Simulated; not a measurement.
# ZrRu: trial inputs, part 2 of 2

Aim: change settings of a sound input for ZrRu at random, sound and unsound, see how each run ends, and step back from each failure until it runs.

DFT PBE, scalar-relativistic, plane waves, PAW for the reference; the trials change it, as their inputs show. The steps go on from the part before.

These settings were drawn at random to show what each does; none of the numbers is a converged property of the crystal.

The input of step 2, to which the differences refer:

```yaml
crystal:
  lattice:
    - [3.25, 0.0, 0.0]
    - [0.0, 3.25, 0.0]
    - [0.0, 0.0, 3.25]
  atoms:
    - { symbol: Zr, position: [0.5, 0.5, 0.5] }
    - { symbol: Ru, position: [0.0, 0.0, 0.0] }
basis:
  ecutwfc: 420
kpoints:
  mp_grid: { grid: [4, 4, 4] }
hamiltonian:
  xc: pbe
scf:
  occupations: { method: gaussian, width: 0.1 }
output:
  forces: true
  stress: true
  eigenvalues: true
```

## (9) Trial 4, with the SCF limits set back

The input, input.yaml:

```yaml
crystal:
  lattice:
    - [3.25, 0.0, 0.0]
    - [0.0, 3.25, 0.0]
    - [0.0, 0.0, 3.25]
  atoms:
    - { symbol: Zr, position: [0.5, 0.5, 0.5] }
    - { symbol: Ru, position: [0.0, 0.0, 0.0] }
basis:
  ecutwfc: 420
kpoints:
  mp_grid: { grid: [4, 4, 4] }
hamiltonian:
  xc: pbe
scf:
  occupations: { method: cold, width: 0.12 }
  max_iter: 96
output:
  forces: true
  stress: true
  eigenvalues: true
```

The run is started by

```bash
dft run input.yaml --threads 1 --pin off --max-ram 1331MiB --backend cpu --events-out ev --progress --plain --runs-dir out
```

What it wrote, cut to the lines that bear on the results:

```text
Warning: RAYON_NUM_THREADS=1 ignored (pool sized by the plan → 1); use --threads N
[...]
Pseudopotentials: kind: paw
Pseudopotential: Zr, paw, valence charge 12, recommended cutoff 420 eV (normal), Zr.paw
Pseudopotential: Ru, paw, valence charge 16, recommended cutoff 420 eV (normal), Ru.paw
Functional definition: PBE
[...]
Crystal: 2 atoms, lattice volume = 34.328 Å³
Basis set: ecut = 420 eV, 691 PW (Γ), exchange–correlation on 48×48×48 points (8 copies of the dense FFT grid, shifted against one another)
Bands: 18, of which v1, the nominal top of the filled ones, is band 14 counted from 1 (13 counted from 0)
Symmetry: 48 space group operations
Space group: Pm-3m (ITA 221), of the structure as read, at distance tolerance 3.3e-5 Å
k-points: 10 of 64
[...]
SCF iter   1: F=—  HF=-10063.681566 eV  |F-HF|=—  |Δ(HF+E_count)|=         —  Δρ=1.17e-2  dr2=5.75e-2  ethr=1.77e-3  ⟨swp⟩=4.8  Hψ=723  notcnv=0
[...]
Free energy (F): -10063.673977 eV
[...]
E sigma→0 (E₀):  -10063.673632 eV
Entropy (-TS):   -0.001036 eV (-0.518 meV/atom)
Fermi energy:    18.853547 eV
Step filling:    the computed levels leave a gap of 0.0347 eV = 0.3 smearing widths at the electron count; against every level under it full and every level over it empty, smearing changes F+E_penalty+E_count by -3.376 meV and its σ→0 estimate by -3.031 meV
[...]
--- Forces (eV/Å), atoms counted from 1 ---
  atom   1  Zr     0.00000000     0.00000000    -0.00000000
  atom   2  Ru    -0.00000000    -0.00000000     0.00000000
[...]
--- Stress (GPa, compression-positive) ---
        5.043537       0.000000       0.000000
       -0.000000       5.043537       0.000000
        0.000000      -0.000000       5.043537
  P = ⅓ Tr σ = 5.0435 GPa (50.435 kbar)
--- Band table (eV; the first three rows and the last of 10) ---
  k-point 0: bands = ["-53.7766", "-29.8090", "-23.7560", "-23.7560", "-23.7560", "-7.6496", "-7.6496", "-7.6496", "12.2240", "14.0900", "14.0900", "17.2437", "17.2437", "17.2437", "20.7401", "20.7401", "23.8506", "23.8506"]
[...]
```

It took 1.8 s on 1 thread of an x86-64 CPU, shared host; peak memory 0.3 GiB.

The run converges in 6 SCF iterations on 10 irreducible k-points: energy 0.72 meV per atom below the reference, pressure 5.04 GPa, no gap on the mesh.

## (10) Trial 5

Edit input.yaml of step 2 so:

```diff
@@ -10,2 +10,3 @@
   ecutwfc: 420
+  ecutrho_ratio: 10
 kpoints:
@@ -20 +21,4 @@
   eigenvalues: true
+  dos: { method: smearing }
+magnetization:
+  spin_polarized: true
```

The run is started by

```bash
dft run input.yaml --threads 1 --pin off --max-ram 1331MiB --backend cpu --events-out ev --progress --plain --runs-dir out
```

What it wrote, cut to the lines that bear on the results:

```text
Warning: RAYON_NUM_THREADS=1 ignored (pool sized by the plan → 1); use --threads N
band count auto-derived: 21 (N_el = 28.0; filled up to band 14; 18 by the electrons, moments and atoms)
[...]
Pseudopotentials: kind: paw
Pseudopotential: Zr, paw, valence charge 12, recommended cutoff 420 eV (normal), Zr.paw
Pseudopotential: Ru, paw, valence charge 16, recommended cutoff 420 eV (normal), Ru.paw
Functional definition: PBE
[...]
Crystal: 2 atoms, lattice volume = 34.328 Å³
Basis set: ecut = 420 eV, 691 PW (Γ), exchange–correlation on 72×72×72 points (8 copies of the dense FFT grid, shifted against one another)
Bands: 21, of which v1, the nominal top of the filled ones, is band 14 counted from 1 (13 counted from 0)
Symmetry: 48 space group operations
Space group: Pm-3m (ITA 221), of the structure as read, at distance tolerance 3.3e-5 Å
k-points: 10 of 64
[...]
SCF converged after 16 iterations
Magnetization: 0.0840 μB (14.0420 up, 13.9580 down)
Absolute magnetization: 0.1394 μB (∫|ρ↑−ρ↓|, with the PAW one-centre terms)
Spin contamination: 0.0005 ħ² per cell (⟨S²⟩ above its minimum at these occupations)
Per-site moments (μB) at R_I (Å): [(-0.015543405899813685, 1.161015306948513), (0.10920313425393188, 1.161015306948513)]
Free energy (F): -10063.676487 eV
[...]
E sigma→0 (E₀):  -10063.673758 eV
Entropy (-TS):   -0.005459 eV (-2.729 meV/atom)
Fermi energy:    18.838389 eV
[...]
--- Forces (eV/Å), atoms counted from 1 ---
  atom   1  Zr     0.00000000    -0.00000000     0.00000000
  atom   2  Ru    -0.00000000     0.00000000     0.00000000
[...]
--- Stress (GPa, compression-positive) ---
        5.029678       0.000000       0.000000
        0.000000       5.029678       0.000000
        0.000000      -0.000000       5.029678
  P = ⅓ Tr σ = 5.0297 GPa (50.297 kbar)
--- Band table (eV; the first three rows and the last of 20) ---
[... band rows left out ...]
[...]
```

Wall time 6.1 s (1 thread of an x86-64 CPU, shared host); peak memory 0.36 GiB.

The run converges in 16 SCF iterations on 10 irreducible k-points: energy 0.79 meV per atom below the reference, pressure 5.03 GPa, no gap on the mesh, cell moment 0.08 μB. It warns that no starting moments were given.

## (11) Trial 6

Edit input.yaml of step 2 so:

```diff
@@ -9,3 +9,3 @@
 basis:
-  ecutwfc: 420
+  ecutwfc: "11 Ha"
 kpoints:
```

The run is started by

```bash
dft run input.yaml --threads 1 --pin off --max-ram 1331MiB --backend cpu --events-out ev --progress --plain --runs-dir out
```

What it wrote, cut to the lines that bear on the results:

```text
Warning: basis.ecutwfc = 299.325248705868 eV is below the records' recommended 420 eV, and the density's cutoff is lower with it unless basis.ecutrho_ratio is high enough to keep the records' density cutoff: compare with a run at a higher cutoff
Warning: RAYON_NUM_THREADS=1 ignored (pool sized by the plan → 1); use --threads N
[...]
Pseudopotentials: kind: paw
Pseudopotential: Zr, paw, valence charge 12, recommended cutoff 420 eV (normal), Zr.paw
Pseudopotential: Ru, paw, valence charge 16, recommended cutoff 420 eV (normal), Ru.paw
Functional definition: PBE
[...]
Crystal: 2 atoms, lattice volume = 34.328 Å³
Basis set: ecut = 299.325248705868 eV, 437 PW (Γ), exchange–correlation on 40×40×40 points (8 copies of the dense FFT grid, shifted against one another)
Bands: 18, of which v1, the nominal top of the filled ones, is band 14 counted from 1 (13 counted from 0)
Symmetry: 48 space group operations
Space group: Pm-3m (ITA 221), of the structure as read, at distance tolerance 3.3e-5 Å
k-points: 10 of 64
[...]
SCF iter   1: F=—  HF=-10063.492871 eV  |F-HF|=—  |Δ(HF+E_count)|=         —  Δρ=1.47e-2  dr2=8.21e-2  ethr=1.77e-3  ⟨swp⟩=4.7  Hψ=753  notcnv=0
[...]
SCF iter   6: F=-10063.482357 eV  HF=-10063.482357 eV  |F-HF|=1.38e-10  |Δ(HF+E_count)|=   9.58e-9  Δρ=8.80e-7  dr2=2.25e-10  ethr=1.36e-10  ⟨swp⟩=2.0  Hψ=543  notcnv=0
[...]
SCF converged after 6 iterations
Free energy (F): -10063.482357 eV
[...]
E sigma→0 (E₀):  -10063.478415 eV
Entropy (-TS):   -0.007885 eV (-3.943 meV/atom)
Fermi energy:    18.866401 eV
[...]
--- Forces (eV/Å), atoms counted from 1 ---
  atom   1  Zr     0.00000000     0.00000000    -0.00000000
  atom   2  Ru    -0.00000000     0.00000000     0.00000000
[...]
--- Stress (GPa, compression-positive) ---
        4.796151       0.000000       0.000000
       -0.000000       4.796151      -0.000000
        0.000000      -0.000000       4.796151
  P = ⅓ Tr σ = 4.7962 GPa (47.962 kbar)
--- Band table (eV; the first three rows and the last of 10) ---
  k-point 0: bands = ["-53.8263", "-29.8270", "-23.7863", "-23.7863", "-23.7863", "-7.6638", "-7.6638", "-7.6638", "12.2261", "14.0885", "14.0885", "17.2463", "17.2463", "17.2463", "20.7297", "20.7297", "23.8393", "23.8393"]
[...]
```

It took 1.5 s on 1 thread of an x86-64 CPU, shared host; peak memory 0.29 GiB.

The run converges in 6 SCF iterations on 10 irreducible k-points: energy 96.9 meV per atom above the reference, pressure 4.80 GPa, no gap on the mesh. It warns that the cutoff lies under the recommended one.

## (12) Summary of the trials

The summary covers parts 1 to 2.

```
trial                                                                   keys drawn  first outcome                                   set back  last run, energy against the reference (per atom)  its CPU time
    1                                the band count, the k-points, the occupations      converged                                       none                                           -360 meV         1.7 s
    2                                                  the mixing, the occupations      converged                                       none                                          -0.35 meV         1.6 s
    3  the SCF limits, the k-points, the occupations, the density cutoff, the task        refused                                   the task                                           -215 meV         1.7 s
    4                   the dispersion correction, the SCF limits, the occupations        refused  the dispersion correction, the SCF limits                                          -0.72 meV         1.6 s
    5                              the density cutoff, the spin settings, the task      converged                                       none                                          -0.79 meV         5.8 s
    6                                                      the wavefunction cutoff      converged                                       none                                           96.9 meV         1.4 s
```

Of the 6 drawn inputs in this table 4 converged at once. Energies (at zero smearing) are compared only where functional, U, dispersion, potentials, charge, fields and number of atoms are the reference's. These settings were drawn at random to show what each does; none of the numbers is a converged property of the crystal.
